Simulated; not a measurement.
Input of a run:

input.yaml

```yaml
crystal:
  lattice:
    - [3.38, 0.0, 0.0]
    - [0.0, 3.79, 0.0]
    - [0.0, 0.0, 8.03]
  atoms:
    - { symbol: Ti, position: [0.5, 0.0, 0.878] }
    - { symbol: Ti, position: [0.0, 0.5, 0.122] }
    - { symbol: Cl, position: [0.0, 0.0, 0.68] }
    - { symbol: Cl, position: [0.5, 0.5, 0.32] }
    - { symbol: O, position: [0.0, 0.0, 0.065] }
    - { symbol: O, position: [0.5, 0.5, 0.935] }
hamiltonian:
  xc: r2scan
  pseudopotentials: { kind: paw }
kpoints:
  mp_grid: { grid: [8, 7, 4] }
scf:
  occupations: { method: fermi_dirac, width: 0.05 }
output:
  forces: true
  stress: true
  eigenvalues: true
  write_density: true
  write_potential: true
  elf: true
  volumetric_format: npy
relax:
  f_tol: 0.01
  max_steps: 40
  cell: { stress_tol: 0.05, p_target: 10.0 }
```

Potentials or basis: built-in PAW.

Launch:

```sh
$ dft run input.yaml --threads 2 --pin off --max-ram 5632MiB --backend cpu --events-out ev --progress --plain --runs-dir out
```

(1) Predict the relaxed cell.

(2) Predict the space group after relaxing (to 0.05 Å).

(3) Estimate the band gap on the k mesh.

(4) Predict the relaxed volume.

Results:

(1) a = 3.174 Å, b = 3.919 Å, c = 6.736 Å, α = 90.00°, β = 90.00°, γ = 90.00°.

(2) Pmmn (No. 59).

(3) none (metal or under the smearing width).

(4) 13.96 Å³/atom.

Caveat: the volume moved by over 15 %; semilocal functionals often make such compounds metallic where correlation or magnetic order opens a gap, which also shifts bond lengths; the PAW data sets come from PBE, with cores solved anew for the run's functional, which leaves a small shift of forces and pressure.

The r2SCAN cell relaxation behind this (6 atoms in its input) took 3.4 min of wall time on 2 threads of Arm Neoverse V2, with a peak memory of 0.7 GiB. The host was shared, and the program was a development build.
